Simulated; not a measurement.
Set up this calculation, as the native input.

```yaml
Task: band structure
Functional: PBE
Potentials_or_basis: built-in PAW
Cutoff: "420 eV (not typed: the program's choice for these potentials)"
k_mesh: 5 × 5 × 4
Occupations: fermi-dirac, width 0.05 eV
Spin: no spin polarisation
Hubbard_terms: Re d U = 5.3 eV
Path: "[[\"X\", \"G\", \"Y\"], [\"L\", \"G\", \"Z\"], [\"N\", \"G\", \"M\"], [\"R\", \"G\"]]"
Points_for_each_segment_of_the_path: 10
Hubbard_projectors: ortho-atomic (the default)
Double_counting: fll (the default)
```

Crystal: ReSe2.

```
Re Se
1.0
     6.60650    0.00000    0.00000
    -3.25054    5.88107    0.00000
    -1.73319   -1.20207    6.38798
Re Se
4 8
Direct
  0.25260 0.69730 0.50570
  0.74740 0.30270 0.49430
  0.69620 0.69800 0.50630
  0.30380 0.30200 0.49370
  0.01070 0.87790 0.29110
  0.98930 0.12210 0.70890
  0.01700 0.63800 0.77800
  0.98300 0.36200 0.22200
  0.51250 0.64000 0.77720
  0.48750 0.36000 0.22280
  0.51070 0.87790 0.29110
  0.48930 0.12210 0.70890
```

These files were run (other wordings do the same):

input.yaml

```yaml
crystal:
  lattice:
    - [6.6065, 0.0, 0.0]
    - [-3.2505440691, 5.881070261, 0.0]
    - [-1.7331874072, -1.2020717223, 6.3879812794]
  atoms:
    - { symbol: Re, position: [0.2526, 0.6973, 0.5057] }
    - { symbol: Re, position: [0.7474, 0.3027, 0.4943] }
    - { symbol: Re, position: [0.6962, 0.698, 0.5063] }
    - { symbol: Re, position: [0.3038, 0.302, 0.4937] }
    - { symbol: Se, position: [0.0107, 0.8779, 0.2911] }
    - { symbol: Se, position: [0.9893, 0.1221, 0.7089] }
    - { symbol: Se, position: [0.017, 0.638, 0.778] }
    - { symbol: Se, position: [0.983, 0.362, 0.222] }
    - { symbol: Se, position: [0.5125, 0.64, 0.7772] }
    - { symbol: Se, position: [0.4875, 0.36, 0.2228] }
    - { symbol: Se, position: [0.5107, 0.8779, 0.2911] }
    - { symbol: Se, position: [0.4893, 0.1221, 0.7089] }
hamiltonian:
  xc: pbe
  pseudopotentials: { kind: paw }
  hubbard: { sites: [{ species: Re, l: d, u_eff: 5.3 }] }
kpoints:
  mp_grid: { grid: [5, 5, 4] }
  band_path:
    path:
      - [[0.0, 0.0, -0.5], [0.0, 0.0, 0.0], [0.0, 0.5, 0.0]]
      - [[0.0, 0.5, -0.5], [0.0, 0.0, 0.0], [0.5, -0.5, 0.0]]
      - [[0.5, -0.5, -0.5], [0.0, 0.0, 0.0], [0.5, 0.0, 0.0]]
      - [[0.5, 0.0, -0.5], [0.0, 0.0, 0.0]]
    npoints: 10
scf:
  occupations: { method: fermi_dirac, width: 0.05 }
  n_extra_bands: 30
output:
  forces: true
  stress: true
  eigenvalues: true
  fatbands: true
```

Potentials or basis: built-in PAW.

Command:

```console
$ dft run input.yaml --threads 2 --pin off --max-ram 5120MiB --backend cpu --events-out ev --progress --plain --runs-dir out
```

It gave:

```json
{
  "Pressure": "6.7 GPa",
  "Largest force": "2.737 eV/Å",
  "Band gap on the k mesh": "0.65 eV, indirect (least direct gap 0.86 eV)",
  "Band gap along the path": "0.61 eV, indirect (least direct gap 0.84 eV)"
}
```

Caveat: spin-orbit coupling is left out, which moves the levels of the heavy elements; forces of over 1 eV/Å show positions far from the minimum, so gaps and moduli don't describe the material at rest.

Run time: 2.7 min on 2 threads of AMD EPYC 7R43 64-Core Processor (Zen 3) (shared host), peak memory 2.4 GiB.
